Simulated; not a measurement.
Sc2Cu2Ge4O13, one structure, two calculations

Cell: a computed structure from the Materials Project (it need not be an observed phase) whose atoms were relaxed with PBE, the cell held.

```cif
data_structure
_symmetry_space_group_name_H-M 'P 1'
_symmetry_Int_Tables_number 1
_cell_length_a 4.9814
_cell_length_b 8.8722
_cell_length_c 12.4396
_cell_angle_alpha 90.000
_cell_angle_beta 96.064
_cell_angle_gamma 90.000
_cell_volume 546.71
loop_
_atom_site_label
_atom_site_type_symbol
_atom_site_fract_x
_atom_site_fract_y
_atom_site_fract_z
_atom_site_occupancy
Sc1 Sc 0.95403 0.06212 0.62691 1
Sc2 Sc 0.04597 0.56212 0.37309 1
Sc3 Sc 0.04597 0.93788 0.37309 1
Sc4 Sc 0.95403 0.43788 0.62691 1
Cu5 Cu 0.95291 0.99785 0.87687 1
Cu6 Cu 0.04709 0.49785 0.12313 1
Cu7 Cu 0.04709 0.00215 0.12313 1
Cu8 Cu 0.95291 0.50215 0.87687 1
Ge9 Ge 0.60214 0.75000 0.51503 1
Ge10 Ge 0.39786 0.25000 0.48497 1
Ge11 Ge 0.38881 0.75000 0.99295 1
Ge12 Ge 0.61119 0.25000 0.00705 1
Ge13 Ge 0.32293 0.75000 0.75112 1
Ge14 Ge 0.67707 0.25000 0.24888 1
Ge15 Ge 0.49017 0.75000 0.23338 1
Ge16 Ge 0.50983 0.25000 0.76662 1
O17 O 0.80422 0.41708 0.00431 1
O18 O 0.19578 0.91708 0.99569 1
O19 O 0.19578 0.58292 0.99569 1
O20 O 0.80422 0.08292 0.00431 1
O21 O 0.28962 0.75000 0.43294 1
O22 O 0.71038 0.25000 0.56706 1
O23 O 0.87720 0.41569 0.25275 1
O24 O 0.12280 0.91569 0.74725 1
O25 O 0.12280 0.58431 0.74725 1
O26 O 0.87720 0.08431 0.25275 1
O27 O 0.20652 0.41717 0.49454 1
O28 O 0.79348 0.91717 0.50546 1
O29 O 0.79348 0.58283 0.50546 1
O30 O 0.20652 0.08283 0.49454 1
O31 O 0.55173 0.75000 0.87271 1
O32 O 0.44827 0.25000 0.12729 1
O33 O 0.21125 0.25000 0.67604 1
O34 O 0.78875 0.75000 0.32396 1
O35 O 0.45223 0.25000 0.34664 1
O36 O 0.54777 0.75000 0.65336 1
O37 O 0.36623 0.25000 0.89320 1
O38 O 0.63377 0.75000 0.10680 1
O39 O 0.71479 0.08723 0.75805 1
O40 O 0.28521 0.58723 0.24195 1
O41 O 0.28521 0.91277 0.24195 1
O42 O 0.71479 0.41277 0.75805 1
```

Sites (sets of like atoms) are named by element and the number of their first atom in this list.

First run. Method: Kohn–Sham DFT, PBE, plane waves and PAW, scalar-relativistic, collinear spin, 420 eV cutoff, Γ-centred 5×3×2 k-points, Fermi–Dirac smearing 0.02 eV. Start moments as typed (μB): 1 on each Cu, none on the rest.

```
site  atom  V_zz (10²¹ V/m²)     η  m (μB)
  Sc     1             -2.79  0.96    0.00
  Cu     5            -11.36  0.16    0.63
 Ge9     9              5.44  0.01    0.00
Ge11    11              2.59  0.65    0.00
Ge13    13              2.55  0.75    0.00
 O17    17            -10.35  0.69    0.15
 O21    21              9.64  0.32    0.01
 O23    23              9.54  0.85    0.06
 O27    27              8.98  0.09    0.00
 O31    31            -10.90  0.76    0.02
 O33    33              9.54  0.37    0.01
 O35    35             13.53  0.30    0.01
 O37    37            -10.60  0.78    0.01
 O39    39              9.29  0.74    0.07
```

Second run. The same atoms and settings, except that the functional is LDA.

(1) Given the first result, estimate the second.

Answers

(1) 

```json
{"site": "Sc", "atom": "1", "V_zz": "-2.73", "η": "0.95", "change of V_zz": "+0.06", "m (μB)": "0.00"}
{"site": "Cu", "atom": "5", "V_zz": "-10.72", "η": "0.14", "change of V_zz": "+0.64", "m (μB)": "0.60"}
{"site": "Ge9", "atom": "9", "V_zz": "5.34", "η": "0.01", "change of V_zz": "-0.10", "m (μB)": "0.00"}
{"site": "Ge11", "atom": "11", "V_zz": "2.55", "η": "0.61", "change of V_zz": "-0.04", "m (μB)": "0.00"}
{"site": "Ge13", "atom": "13", "V_zz": "2.53", "η": "0.76", "change of V_zz": "-0.02", "m (μB)": "0.00"}
{"site": "O17", "atom": "17", "V_zz": "-10.33", "η": "0.67", "change of V_zz": "+0.02", "m (μB)": "0.16"}
{"site": "O21", "atom": "21", "V_zz": "9.50", "η": "0.30", "change of V_zz": "-0.14", "m (μB)": "0.01"}
{"site": "O23", "atom": "23", "V_zz": "9.41", "η": "0.85", "change of V_zz": "-0.13", "m (μB)": "0.07"}
{"site": "O27", "atom": "27", "V_zz": "8.85", "η": "0.05", "change of V_zz": "-0.13", "m (μB)": "0.00"}
{"site": "O31", "atom": "31", "V_zz": "-10.78", "η": "0.77", "change of V_zz": "+0.12", "m (μB)": "0.02"}
{"site": "O33", "atom": "33", "V_zz": "9.44", "η": "0.36", "change of V_zz": "-0.10", "m (μB)": "0.01"}
{"site": "O35", "atom": "35", "V_zz": "13.40", "η": "0.30", "change of V_zz": "-0.13", "m (μB)": "0.01"}
{"site": "O37", "atom": "37", "V_zz": "-10.48", "η": "0.80", "change of V_zz": "+0.12", "m (μB)": "0.02"}
{"site": "O39", "atom": "39", "V_zz": "9.20", "η": "0.75", "change of V_zz": "-0.09", "m (μB)": "0.07"}
```

The largest change of V_zz is on Cu, from -11.36 to -10.72. In per cent, |V_zz| changes by -2 on Sc, -6 on Cu, -2 to -1 on Ge, -1 to 0 on O (all sites that start above 0.5). The table leaves out 1 of the 15 sites, with |V_zz| up to 4.45; their tensors move by 0.11 at most along any direction. The statements above cover all sites.

All moments are parallel here, as the start or the cell imposes; many such compounds order antiparallel, where fields and spin densities carried over to other atoms largely cancel. The magnetic order is the one that the run reached from its start moments, not necessarily the measured one.
For the first run: With a gap of 0.5 eV on this mesh, the gradients can still move by some per cent as the k-mesh gets denser.
For the second run: At this cell the LDA pressure is -9 GPa, so with LDA the cell would shrink if it were relaxed. The largest force is 0.6 eV/Å, so the atoms aren't at the calculated equilibrium and relaxing them would move these values. With a gap of 0.2 eV on this mesh, the gradients can still move by some per cent as the k-mesh gets denser.

Time and hardware: of two timed runs behind this (inputs of 42 atoms), the shorter took 2 min of wall time and the longer 3.2 min, on 4 threads of Intel Xeon Platinum 8488C (Sapphire Rapids). Launch command: `dft run input.yaml --threads 4 --pin off --max-ram 10240MiB --backend cpu --events-out ev --progress --plain --runs-dir out`. The hosts were shared with other jobs. The program was a development build.
